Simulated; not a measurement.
# LiPb under strain

Theory: DFT PBEsol, scalar-relativistic, plane waves, PAW. Settings: 420 eV cutoff, 14×14×14 k-mesh, Gaussian smearing of 0.10 eV, no spin polarisation.

The relaxed crystal:

```xyz
2
Lattice="3.5151 0.0000 0.0000 0.0000 3.5151 0.0000 0.0000 0.0000 3.5151" Properties=species:S:1:pos:R:3 pbc="T T T"
Li    1.7575    1.7575    1.7575
Pb    0.0000    0.0000    0.0000
```

Deformation: c alone is stretched, the rest of the cell is held and the atoms relax, all within the symmetry that the strain leaves. Energies are extrapolated to zero smearing. Stress is positive in compression, on the Cartesian axes of the cell above.

Spin–orbit coupling is left out, which can shift energies with elements as heavy as these.

```
strain (%)  ΔE (meV/atom) a (Å) b (Å) c (Å)  σxx (GPa)  σyy (GPa)  σzz (GPa)
      -4.5            8.6  3.515  3.515  3.357       1.07       1.07       3.21
      -3.0            3.4  3.515  3.515  3.410       0.66       0.66       1.95
      -1.5            0.7  3.515  3.515  3.462       0.30       0.30       0.82
      +0.0            0.0  3.515  3.515  3.515      -0.08      -0.08      -0.08
      +1.5            0.9  3.515  3.515  3.568      -0.44      -0.44      -0.90
      +3.0            3.5  3.515  3.515  3.621      -0.73      -0.73      -1.73
      +4.5            7.8  3.515  3.515  3.673      -1.02      -1.02      -2.41
```

Time and hardware: 7 of the runs behind this (PBEsol single point; inputs of 2 atoms) took 3.9 to 10 s of wall time each (median 8.7 s), on one thread of Arm Neoverse V1. Launch command: `dft run input.yaml --threads 1 --pin off --max-ram 2560MiB --backend cpu --events-out ev --progress --plain --runs-dir out`. The hosts were shared with other jobs. The program was a development build.
